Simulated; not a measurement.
Ti2Ag: what changed settings do

All trials start from this input:

```yaml
crystal:
  lattice:
    - [-1.47266412, 1.47266412, 5.91195787]
    - [1.47266412, -1.47266412, 5.91195787]
    - [1.47266412, 1.47266412, -5.91195787]
  atoms:
    - { symbol: Ti, position: [0.32848938, 0.32848938, 0.0] }
    - { symbol: Ti, position: [0.67151062, 0.67151062, 0.0] }
    - { symbol: Ag, position: [0.0, 0.0, 0.0] }
basis:
  ecutwfc: 420
kpoints:
  mp_grid: { grid: [8, 8, 8] }
hamiltonian:
  xc: pbe
scf:
  occupations: { method: gaussian, width: 0.1 }
output:
  forces: true
  stress: true
  eigenvalues: true
```

Command:

```bash
dft run input.yaml --threads 1 --pin off --max-ram 1331MiB --backend cpu --events-out ev --progress --plain --runs-dir out
```

The run converges in 6 SCF iterations on 59 irreducible k-points: pressure 1.89 GPa, largest force 0.052 eV/Å, no gap.

The inputs are trials, many of them unsound on purpose. Their numbers show the effect of the settings and aren't properties of the material. Each trial's input is given as a difference from the reference's; energies are extrapolated to zero smearing where there is one, and pressure is positive in compression.

Trial 1:

```diff
 basis:
-  ecutwfc: 420
+  ecutwfc: "10 Ha"
+  precision: f64
 kpoints:
-  mp_grid: { grid: [8, 8, 8] }
+  mp_grid: { grid: [4, 4, 4] }
 hamiltonian:
-  xc: pbe
+  xc: lda
 scf:
-  occupations: { method: gaussian, width: 0.1 }
+  occupations: { method: fermi_dirac, width: "0.005 Ry" }
+  max_iter: 30
+  convergence: { dr2_threshold: "1e-6 eV" }
+magnetization:
+  spin_polarized: true
```

The run converges in 15 SCF iterations on 13 irreducible k-points: pressure -9.26 GPa, largest force 0.183 eV/Å, no gap, cell moment 0.00 μB. It warns that the cutoff lies under the recommended one, 420 eV for these potentials; that the SCF threshold is loose for the forces; that no starting moments were given; that the state wasn't tested for a lower one; that the SCF threshold is loose for the stress.

Trial 2:

```diff
 basis:
-  ecutwfc: 420
+  ecutwfc: 320
 output:
+  efg: {}
```

The run converges in 7 SCF iterations on 59 irreducible k-points: energy 45.0 meV per atom above the reference, pressure 1.81 GPa, largest force 0.051 eV/Å, no gap. It warns that the cutoff lies under the recommended one, 420 eV for these potentials; that field gradients leave spin–orbit coupling out.

Trial 3:

```diff
 basis:
-  ecutwfc: 420
+  ecutwfc: 500
 kpoints:
-  mp_grid: { grid: [8, 8, 8] }
+  mp_grid: { kspacing: 1.4 }
 hamiltonian:
-  xc: pbe
+  xc: r2scan
 scf:
-  occupations: { method: gaussian, width: 0.1 }
+  occupations: { method: gaussian, width: 0.014 }
```

The run converges in 8 SCF iterations on 6 irreducible k-points: pressure -1.53 GPa, largest force 0.344 eV/Å, no gap.

Wall time of the runs with 3 atoms in the input: LDA single point, 4.3 s; r2SCAN single point, 5.3 s; PBE single point (2 runs), 6.1 to 8.4 s each. They ran on one thread (processor not recorded). This isn't a like-for-like benchmark. The program was a development build.
